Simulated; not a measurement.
BN: energy above lowest point against volume scale

All results are calculated. Free energy against uniform scaling of the volume at fixed shape and fractions; periodic cell, basis, potentials, k mesh and filling as listed.

The cell before it is scaled or strained (space group R3m, No. 160):
```
CELL_PARAMETERS angstrom
1.25110 0.72230 3.37290
-1.25110 0.72230 3.37290
0.00000 -1.44470 3.37290
ATOMIC_POSITIONS crystal
B 0.99967 0.99967 0.99967
N 0.33276 0.33276 0.33276
```

Settings of every row: functional LDA; dispersion none; potentials all-electron LAPW; k mesh 8x8x8; k shift 0x0x0; occupations fixed; smearing width 0 eV; spin none; basis error target 0.0005 eV/atom.

Limits: a layered crystal: even scaling strains the bonds within the layers, so this curve is stiffer than the crystal under pressure; the cell comes from a prototype or a list of computed structures and needn't be the stable phase.

```csv
row,volume scale,V (Å³/atom),energy above lowest point (meV/atom)
1,0.92,8.413,29.6
2,0.96,8.779,?
3,1,9.144,0
4,1.04,9.51,19.5
5,1.08,9.876,56.7
```

Question: what energy above lowest point should row 2 give?

Worked fit of energy above lowest point. Take u = (V_r/V)^(2/3) − 1 with V_r = 9.327 Å³ an atom, which is twice the finite (Eulerian) strain; such expansions in the strain, on which the Birch-Murnaghan equation of state is built, carry the rest volume and the bulk modulus. The shown rows have u = 0.07118, 0.0133, -0.01287, -0.03741. Least squares give energy above lowest point = 7.35 − 756.4 × u + 15020 × u² meV/atom; a straight line predicts inner rows, each left out in turn, worse (root mean square 27 against 0.15 meV/atom). The rows lie off it by 0.0, 0.1, -0.1, 0.0. Its lowest point lies at u = 0.0252, or V = 8.985 Å³ an atom, and the curvature there gives the bulk modulus at fixed shape and fractions, B = (4/9)(1 + u)² E″(u)/V = 250 GPa. Letting shape and atoms relax would as a rule lower it, by much in layered, chain or molecular crystals. The withheld row has u = 0.04119, so the fit gives 7.35 − 756.4 × (0.04119) + 15020 × (0.04119)² = 1.7 meV/atom.

The calculation gave 1.9 meV/atom. The fit lies 0.2 meV/atom (0.35 % of the column's range) below it; its largest miss of a shown row is 0.1 meV/atom.

Time and hardware: 5 timed runs behind this (inputs of 2 atoms) took 9.2 to 10 s of wall time each (median 9.7 s), on one thread of Arm Neoverse V2. The hosts were shared, so the times are rough. The program was a development build.
